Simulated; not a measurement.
## MoSe$_{2}$: reading a single point

```
CELL_PARAMETERS angstrom
3.27724 0.00000 0.00000
-3.27724 5.67636 0.00000
-1.63862 0.94606 6.43502
ATOMIC_POSITIONS crystal
Se 0.74970 0.12515 0.24900
Se 0.74970 0.62515 0.24900
Mo 0.33330 0.33335 0.00000
Mo 0.33330 0.83335 0.00000
Se 0.58330 0.20835 0.75000
Se 0.58330 0.70835 0.75000
```

Single point with r2SCAN, with U_eff = 1.77 eV on Mo d, V = 1.6 eV between Mo d and Se p within 2.975 Å (all-electron-ortho-atomic projectors), collinear spin. Cutoff 500 eV, PAW datasets, 6×3×6 Γ-centred k mesh, fermi-dirac filling (width 0.1 eV).

The state carries no moments; the state need not be the lowest.

**Question.** What does the stress say?

**Answer.** The pressure is 9.2 GPa (compression positive), so with the atoms held at these fractions the cell would first expand; the forces are large, so a full relaxation may end otherwise. The principal stresses 7.9, 7.9, 11.8 GPa differ, so its shape would change too.

**Question.** How is the charge shared?

**Answer.** Bader charges in e: Mo +1.02, Se -0.51. In the mean Mo gives up most and Se takes most.

**Question.** What is the band gap?

**Answer.** The gap is 1.16 eV, indirect or between spins (the least direct gap found is 1.60 eV). A semilocal functional usually gives too small a gap.

**Question.** What do density and ELF say about some of the short contacts?

**Answer.** Se–Mo at 2.48 Å: least valence density 0.58 e/Å³ and ELF 0.50 there. These are pseudo-fields; inside the PAW spheres they differ from the all-electron ones.

Origin: a database entry at a rescaled volume. Caveats: the input typed no starting moments.

The run behind this (6 atoms in its input) took 2.6 min of wall time on one thread (processor not recorded). The program was a development build.
